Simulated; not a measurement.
**Defect calculation, host SiO$_{2}$**

Computed with DFT PBE, scalar-relativistic, plane waves, PAW. Settings: 420 eV cutoff, 2×2×2 k-mesh, Gaussian smearing of 0.01 eV, collinear spin.

Host crystal, relaxed:

```
Si O
1.0
    -2.51315    2.51315    3.68587
     2.51315   -2.51315    3.68587
     2.51315    2.51315   -3.68587
Si O
2 4
Cartesian
  0.0000 0.0000 0.0000
  0.0000 2.5131 1.8429
  0.4648 1.2566 0.9215
  1.2566 2.9780 2.7644
  -1.2566 2.0483 2.7644
  -0.4648 3.7697 0.9215
```

Supercell of 48 atoms, rows in host cell vectors: 0 -2 -2; -2 0 -2; 2 2 2. Atoms relax at the host's cell, keeping the symmetry that the supercell leaves at the site. The cell is small, so energies carry finite-size errors of tenths of an eV. The host's Kohn–Sham gap is 5.74 eV. Atoms are taken from and returned to the elements' standard states. Charged cells are corrected for image charges with the computed static dielectric tensor (mean 4.0) and aligned with the host's potential at far atoms (alignment terms reach 0.17 eV; the program doubts the alignment in some charges, where it is up to 0.17 eV). No band-filling term is added, and the Fermi level counts from the host's valence band top.

Starting moments were lost in some runs.

The defect is a foreign atom on a Si site at (0.000, 0.000, 0.000) of the host cell.

```tsv
charge	E_f at the valence band top (eV)	over the neutral state (eV)	moment (μB)	largest move (Å)	atoms near the site
+1	-0.03	0.35	0.50	0.24	4 O at 1.81 Å
0	-0.38	0.00	0.00	0.24	4 O at 1.81 Å
-1	5.28	5.66	1.00	0.40	4 O at 1.91 Å
```

Among the charges computed the stable one is 0 at the valence band top, changing to -1 at 5.66 eV. In charge +1 the extra carrier would gain by moving to a band edge of the host, so it isn't bound in the gap. In charge +1 the cell has partly filled bands: a level of the defect may be part filled, the carrier may sit in the host's bands, or levels may cross between the k points, so transitions that involve it are doubtful. Without the alignment that the program doubts, the level (0/-1) would lie at 5.81 eV, outside the gap, so these runs don't decide whether the defect changes charge there. Fractional moments come from partly filled bands of the small cell.

Q: Which element is it? Judge by the nearest distance in charge 0 and covalent radii.
A. K
B. Ti
C. Zr
D. Y
E. Rb

A: B. The nearest neighbour is O at 1.81 Å, and the summed covalent radii with O are 2.69 Å for K, 2.86 Å for Rb, 2.26 Å for Ti, 2.56 Å for Y, 2.41 Å for Zr, so Ti fits best. Bonds can miss such sums by a tenth of an ångström or more.

Run times: 7 of the runs behind this (inputs of 2 to 48 atoms) needed 1.4 s to 6.8 min of wall time each (median 39 s), on 1 to 4 threads of Arm Neoverse V1 (where recorded). Among them: PBE single point, 12 s on 4 threads; PBE relaxation (3 runs), 3.6 to 6.8 min each on 4 threads. Launch command of the longest: `dft run input.yaml --threads 4 --pin off --max-ram 10240MiB --backend cpu --events-out ev --progress --plain --runs-dir out`. The times give a sense of scale, and aren't a controlled comparison. Some machines were shared, so the times are rough. The program was a development build.
